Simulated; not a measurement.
Input of a run:

input.yaml

```yaml
crystal:
  lattice:
    - [1.5090029946, 0.8712232851, 5.337054717]
    - [-1.5090029946, 0.8712232851, 5.337054717]
    - [0.0, -1.7424465703, 5.337054717]
  atoms:
    - { symbol: Fe, position: [0.5, 0.5, 0.5], spin: 3.0 }
    - { symbol: Na, position: [0.0, 0.0, 0.0] }
    - { symbol: O, position: [0.23486116, 0.23486116, 0.23486116] }
    - { symbol: O, position: [0.76513884, 0.76513884, 0.76513884] }
hamiltonian:
  xc: pbe
  pseudopotentials: { kind: paw }
  dispersion: d3bj
magnetization:
  spin_polarized: true
kpoints:
  mp_grid: { grid: [10, 10, 10] }
scf:
  occupations: { method: fermi_dirac, width: 0.05 }
output:
  forces: true
  stress: true
  write_density: true
  write_potential: true
  elf: true
  volumetric_format: npy
relax:
  f_tol: 0.01
  max_steps: 40
  cell: { stress_tol: 0.05 }
```

Potentials or basis: built-in PAW.

The run is started by

```sh
$ dft run input.yaml --threads 2 --pin off --max-ram 5632MiB --backend cpu --events-out ev --progress --plain --runs-dir out
```

(1) What does it give for the space group after relaxing (to 0.05 Å)?

(2) Predict the relaxed volume.

(3) Predict the band gap on the k mesh.

(4) Estimate the site moments.

Results:

(1) R-3m (No. 166).

(2) 10.67 Å³/atom.

(3) none (metal or under the smearing width).

(4) Fe +3.78; Na +0.01; O +0.36 μB.

Caveat: the pressure holds a Pulay correction of +0.6 GPa for the finite cutoff; a cell with one magnetic atom can't hold antiferromagnetic order, which such compounds often take; semilocal functionals often make such compounds metallic where correlation or magnetic order opens a gap, which also shifts bond lengths; pairwise dispersion overbinds metals, which lowers pressure and volume.

Time and hardware: the PBE+D3(BJ) cell relaxation behind this (4 atoms in its input) needed 23 s of wall time on 2 threads of Intel Xeon Platinum 8488C (Sapphire Rapids), with a peak memory of 0.56 GiB. The host was shared with other jobs. The program was a development build.
